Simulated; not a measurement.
## TiS3 (P2_1/m)

All numbers below come from DFT PBE, scalar-relativistic, plane waves, PAW.

Cutoff 420 eV; k points 8×10×4 on the computed 8-atom cell (Γ-centred); Gaussian smearing, width 0.01 eV; no spin polarisation.

The structure is relaxed at this level of theory with its symmetry kept, and needn't be the ground state of this composition.

```
Ti S
1.0
     5.03206    0.00000    0.01637
     0.00000    3.41847    0.00000
    -1.12202    0.00000    9.65257
Ti S
2 6
Direct
  0.28017 0.25000 0.63866
  0.71983 0.75000 0.36134
  0.48265 0.25000 0.20537
  0.51735 0.75000 0.79463
  0.75975 0.25000 0.54549
  0.24025 0.75000 0.45451
  0.89053 0.25000 0.20606
  0.10947 0.75000 0.79394
```

```json
{
  "Space group": "P2_1/m (No. 11)",
  "Volume per atom": "20.76 Å³",
  "Formation energy from the elements' standard states (uncorrected)": "-0.985 eV/atom",
  "Kohn–Sham band gap": "0.25 eV, indirect from Γ to B",
  "Orbital (Löwdin) character of the top 1 eV of the valence band": "S 3p 71 %, Ti 3d 27 %",
  "Orbital (Löwdin) character of the lowest 1 eV of the conduction band": "Ti 3d 67 %, S 3p 27 %",
  "Electron masses at the edge by direction of the standard setting (m_e; one valley, along these axes only; no spin-orbit coupling)": "x: 1.3; y: 0.39; z: 2.6",
  "Hole masses at the edge by direction of the standard setting (m_e; one valley, along these axes only; no spin-orbit coupling)": "x: 0.30; y: 0.99; z: 18",
  "Bader charge by site (e)": "Ti (2 in the cell) 1.70, S (2 in the cell) -0.40, S (2 in the cell) -0.91, S (2 in the cell) -0.40"
}
```

The cell holds layers, chains or molecules and no dispersion correction was added, so their binding is poorly described.

A magnetic start lost its moments in a first run, so spin was left out; other magnetic orders weren't tried.

It was relaxed from a measured cell (COD). Kohn–Sham gaps at this level usually fall short of measured ones. Löwdin shares on free-atom orbitals overweight diffuse shells in the empty bands.

Wall-clock times with 8 atoms in the input, where recorded: PBE single point (2 runs), 19 s to 2.7 min each; PBE cell relaxation, 3.1 min. They ran on one thread of Intel Xeon Platinum 8488C (Sapphire Rapids). Launch command: `dft run input.yaml --threads 1 --pin off --max-ram 2560MiB --backend cpu --events-out ev --progress --plain --runs-dir out`. This isn't a like-for-like benchmark. The hosts were shared, and the program was a development build.
